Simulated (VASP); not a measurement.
CaNi2:

```
Ni Ca
1.0
     0.00000    3.56266    3.56266
     3.56266    0.00000    3.56266
     3.56266    3.56266    0.00000
Ni Ca
4 2
Direct
  0.12500 0.12500 0.62500
  0.12500 0.62500 0.12500
  0.62500 0.12500 0.12500
  0.12500 0.12500 0.12500
  0.75000 0.75000 0.75000
  0.50000 0.50000 0.50000
```

The cell is a database's computed one.

* Program: VASP 6.6.1
* Task: relaxation of cell and atoms
* Functional: PBE
* Potentials or basis: VASP PAW PBE potentials, release 64 (Ni, Ca_pv)
* Cutoff: 580 eV
* k mesh: 7 × 7 × 7
* Occupations: fermi-dirac, width 0.05 eV
* Spin: collinear spin, ferromagnetic start
* Starting moments: [1.0, 1.0, 1.0, 1.0, 0.0, 0.0] μB

At the start: pressure 3.1 GPa; volume 15.07 Å³/atom.

Question: Where does the relaxation end?

Answer: Over 3 steps the energy falls by 4.6 meV/atom and the volume is 15.56 Å³/atom (+3.3 %); space group Fd-3m (No. 227, to 0.05 Å); moment 0.00 μB per cell.

The path:
```
step  energy change (eV)  largest force (eV/Å)  pressure (GPa)  volume (Å³)
   1              0.0000                0.0000            3.11        90.44
   2             -0.0253                0.0000           -0.88        94.33
   3             -0.0279                0.0000            0.00        93.39
```

Final structure:
```cif
data_structure
_symmetry_space_group_name_H-M 'P 1'
_symmetry_Int_Tables_number 1
_cell_length_a 5.0925
_cell_length_b 5.0925
_cell_length_c 5.0925
_cell_angle_alpha 60.000
_cell_angle_beta 60.000
_cell_angle_gamma 60.000
_cell_volume 93.39
loop_
_atom_site_label
_atom_site_type_symbol
_atom_site_fract_x
_atom_site_fract_y
_atom_site_fract_z
_atom_site_occupancy
Ni1 Ni 0.12500 0.12500 0.62500 1
Ni2 Ni 0.12500 0.62500 0.12500 1
Ni3 Ni 0.62500 0.12500 0.12500 1
Ni4 Ni 0.12500 0.12500 0.12500 1
Ca1 Ca 0.75000 0.75000 0.75000 1
Ca2 Ca 0.50000 0.50000 0.50000 1
```

Cost: the PBE cell relaxation behind this (6 atoms in its input) needed 5.4 min of wall time on one MPI rank of Intel Xeon Platinum 8559C (Emerald Rapids). Command: `mpirun -np 1 vasp_std > vasp.out`. The host was shared with other jobs.
